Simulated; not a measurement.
MgF₂ — core-level photoemission

Cell: a computed structure from the Materials Project (it need not be an observed phase), taken as it stands, repeated to a supercell; a hole's nearest image is 6.6 Å away.

Space group Pnnm (No. 58); a = 4.6440, b = 4.7350, c = 3.0923 Å.

```
site  Wyckoff  site symmetry       x       y       z
 Mg1       2a          ..2/m  0.5000  0.5000  0.5000
 F13       4g            ..m  0.7858  0.1798  0.5000
```

One atom of each set is listed; the run and its k-mesh use a cell of 36 atoms with edges of 6.63, 6.63, 9.28 Å.

Computed with an electronic-structure code: DFT, PBE, plane waves and PAW, scalar-relativistic, 420 eV cutoff, Γ-centred 3×3×2 k-points, fixed occupations.

Each value is a total-energy difference between the cell with one core hole and the ground state (ΔSCF), counted from the top of the valence band. The cell with the hole is spin-polarised, as the shell with the hole is left with one unpaired spin. The periodic images are corrected with the calculated ε∞ = 2.00, 2.00, 2.04.

Question: Give the Mg 1s, F 1s lines of each distinct site.

Answer: 

```tsv
line	atom	first shell	E_B (eV)
Mg 1s	1	6 F at 2.02–2.03 Å	1299.4
F 1s	13	3 Mg at 2.02–2.03 Å	681.2
```

The program doubts some values: the potential far from the hole hasn't levelled off. Absolute PBE values can be off by an eV or more. Multiplets, satellites and widths aren't calculated.

The run behind this (36 atoms in its input) needed 7 min on one thread of Arm Neoverse V2. The command was `dft run input.yaml --threads 1 --pin off --max-ram 3072MiB --backend cpu --events-out ev --progress --plain --runs-dir out`. The host was shared with other jobs. The program was a development build.
